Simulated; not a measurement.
# Rock salt type: a series of compounds of groups 3 and 15

These are results of an electronic-structure code, DFT PBE, scalar-relativistic, plane waves, PAW, and for the lanthanide a 4f-in-core norm-conserving potential, not measurements. The cells use cutoffs of 630 to 770 eV and Γ-centred k meshes spaced about 0.3 Å⁻¹ or finer (0.25 for metals, 2π included). No spin polarisation.

Energies over the elements count from the elements' standard structures at the same level (N₂ as a molecule), with no fitted energy shifts. The references include black phosphorus.

All take the rock salt type, Fm-3m (No. 225), relaxed alike; it needn't be the stable form of each. The radius is the covalent radius averaged over the atoms; ΔX is the difference between the highest and lowest Pauling electronegativity.

| compound | source | radius (Å) | ΔX | a (Å) | V (Å³/atom) | shortest distance (Å) | gap on mesh (eV) | ΔE_f (eV/atom) | over the lowest form computed (meV/atom) | forms computed |
| --- | --- | --- | --- | --- | --- | --- | --- | --- | --- | --- |
| ErN | COD | 1.300 | 1.80 | 4.832 | 14.10 | 2.42 | 0.10 | -1.76 | 0 | - |
| NdN | COD | 1.360 | 1.90 | 5.158 | 17.15 | 2.58 | 0 | -1.33 | 0 | - |
| SmP | COD | 1.525 | 1.02 | 5.797 | 24.35 | 2.90 | 0 | -1.60 | 0 | - |
| DyAs | COD | 1.555 | 0.96 | ? | ? | ? | ? | ? | ? | ? |
| SmSb | COD | 1.685 | 0.88 | 6.305 | 31.34 | 3.15 | 0 | -1.19 | 0 | - |

Task: Fit the lattice constant a against the radius and estimate it for DyAs.

Result: Over the 4 rows the mean radius is 1.46750 Å and the mean lattice constant a is 5.5230 Å. The sums of products of deviations are S_xx = 0.09022 and S_xy = 0.3408, so the slope is 0.3408/0.09022 = 3.777 (r = 1.00, rms misfit 0.050 Å). At 1.555 Å the line gives 5.5230 + (3.777) × (1.555 − 1.46750) = 5.853 Å. The computed value is 5.815 Å, so the line is off by +0.038 Å, less than the largest miss among the fitted rows (0.058 Å). Series like this were kept mostly where the rows, the open one included, follow a line; many others don't.

The computed row in full:

| compound | source | radius (Å) | ΔX | a (Å) | V (Å³/atom) | shortest distance (Å) | gap on mesh (eV) | ΔE_f (eV/atom) | over the lowest form computed (meV/atom) | forms computed |
| --- | --- | --- | --- | --- | --- | --- | --- | --- | --- | --- |
| DyAs | COD | 1.555 | 0.96 | 5.815 | 24.58 | 2.91 | 0 | -1.55 | 0 | - |

Spin–orbit coupling, which can matter for Sb, is left out. Kohn–Sham gaps at this level usually fall short of measured ones. The zero gap of NdN Fm-3m may come from the functional, which often closes small gaps. The reference forms of As and P are held partly by dispersion forces, which this level lacks. Cells held in a type by symmetry can be saddle points. Some candidate types were left out of the draw beforehand, so a known form may be missing.

The lanthanide is trivalent by construction, without f bands, f moments or other valences. The reference runs of the other elements, and any phases without the lanthanide, used 420 eV, which shifts energies against them by under 10 meV/atom. The lanthanide's reference is the lowest of its hcp, dhcp and fcc cells.
